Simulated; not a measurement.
# Fe3S4: a trial structure relaxed

Where does Fe3S4 go from the start given, structure reported for this formula (R-3m, No. 166)?

Computed with an electronic-structure code (DFT PBE, scalar-relativistic, plane waves, PAW, unless a step's input says otherwise).

### Step 1. The system as given

It takes space group R-3m (No. 166, trigonal). The conventional cell has a = 3.470 Å, b = 3.470 Å, c = 34.500 Å, α = 90.00°, β = 90.00°, γ = 120.00°. Fe (site symmetry -3m) is surrounded by 6 S at 2.43 Å. Around Fe (site symmetry 3m) lie 6 S at 2.42 to 2.50 Å. Around S (site symmetry 3m) lie 3 Fe at 2.42 Å. S (site symmetry 3m) is surrounded by 6 Fe at 2.43 to 2.50 Å.

Structure file:

```
CELL_PARAMETERS angstrom
1.73500 1.00170 11.50000
-1.73500 1.00170 11.50000
0.00000 -2.00341 11.50000
ATOMIC_POSITIONS crystal
Fe 0.50000 0.50000 0.50000
Fe 0.41710 0.41710 0.41710
Fe 0.58290 0.58290 0.58290
S 0.28880 0.28880 0.28880
S 0.71120 0.71120 0.71120
S 0.12700 0.12700 0.12700
S 0.87300 0.87300 0.87300
```

### Step 2. A first look at the start

input.yaml reads:

```yaml
crystal:
  lattice:
    - [1.7350004003, 1.0017029482, 11.5]
    - [-1.7350004003, 1.0017029482, 11.5]
    - [0.0, -2.0034058963, 11.5]
  atoms:
    - { symbol: Fe, position: [0.5, 0.5, 0.5], spin: 4.0 }
    - { symbol: Fe, position: [0.4171, 0.4171, 0.4171], spin: 4.0 }
    - { symbol: Fe, position: [0.5829, 0.5829, 0.5829], spin: 4.0 }
    - { symbol: S, position: [0.2888, 0.2888, 0.2888] }
    - { symbol: S, position: [0.7112, 0.7112, 0.7112] }
    - { symbol: S, position: [0.127, 0.127, 0.127] }
    - { symbol: S, position: [0.873, 0.873, 0.873] }
basis:
  ecutwfc: 420
kpoints:
  mp_grid: { grid: [6, 6, 6] }
hamiltonian:
  xc: pbe
scf:
  occupations: { method: gaussian, width: 0.1 }
  lower_state_search: "off"
output:
  forces: true
  stress: true
  eigenvalues: true
  populations: true
magnetization:
  spin_polarized: true
```

Run with:

```bash
$ dft run input.yaml --threads 4 --pin off --max-ram 10240MiB --backend cpu --events-out ev --progress --plain --runs-dir out
```

Standard output, shortened:

```text
[...]
SCF converged after 22 iterations
an eigenvalue changed by more than its tolerance at an iteration that met the thresholds in force, so the SCF went on 1 time: the last check found none over its tolerance
Magnetization: 7.0807 μB (39.5404 up, 32.4596 down)
Absolute magnetization: 7.4817 μB (∫|ρ↑−ρ↓|, with the PAW one-centre terms)
Spin contamination: 0.2350 ħ² per cell (⟨S²⟩ above its minimum at these occupations)
[...]
Free energy (F): -17050.844792 eV
[...]
E sigma→0 (E₀):  -17050.821308 eV
Entropy (-TS):   -0.046968 eV (-6.710 meV/atom)
Fermi energy:    9.405408 eV
[...]
--- Forces (eV/Å), atoms counted from 1 ---
  atom   1  Fe    -0.00000000     0.00000000     0.00000000
[...]
  atom   5  S      0.00000000     0.00000000     1.55433011
  atom   6  S     -0.00000000    -0.00000000    -0.46365398
  atom   7  S      0.00000000     0.00000000     0.46365398
[...]
--- Stress (GPa, compression-positive) ---
      -10.782227       0.000000       0.000000
        0.000000     -10.782227       0.000000
        0.000000       0.000000      -8.427434
  P = ⅓ Tr σ = -9.9973 GPa (-99.973 kbar)
--- Band table (eV; the first three rows and the last of 64) ---
[...]
--- Löwdin populations: 7 sites ---
  site symbol       q [e]    m [muB]
     0     Fe     15.3308     2.5969
     1     Fe     15.2964     2.1945
     2     Fe     15.2964     2.1945
     3      S      6.2941    -0.0356
     4      S      6.2941    -0.0356
     5      S      6.4444     0.1056
     6      S      6.4444     0.1056
  spilling = 0.008323 (of n_electrons = 72.000000)
```

It took 7.1 s on 4 threads of Intel Xeon 6975P-C (Granite Rapids), shared host; peak memory 0.72 GiB.

By site:

| atom | moment in the atom's sphere (μB) | Löwdin electrons |
| --- | --- | --- |
| Fe1 | 2.57 | 15.33 |
| Fe2 | 2.15 | 15.30 |
| Fe3 | 2.15 | 15.30 |
| S4 | -0.05 | 6.29 |
| S5 | -0.05 | 6.29 |
| S6 | 0.04 | 6.44 |
| S7 | 0.04 | 6.44 |

The Löwdin counts miss 0.60 of the 72 electrons, which the atomic orbitals do not span, so they are no charges.

From the probe: pressure -10.0 GPa, largest force 1.55 eV/Å, gap on this mesh none (metal). With stress or forces this large, a rough relaxation on a coarse mesh goes ahead of the careful one.

[end of part 1 of 3]
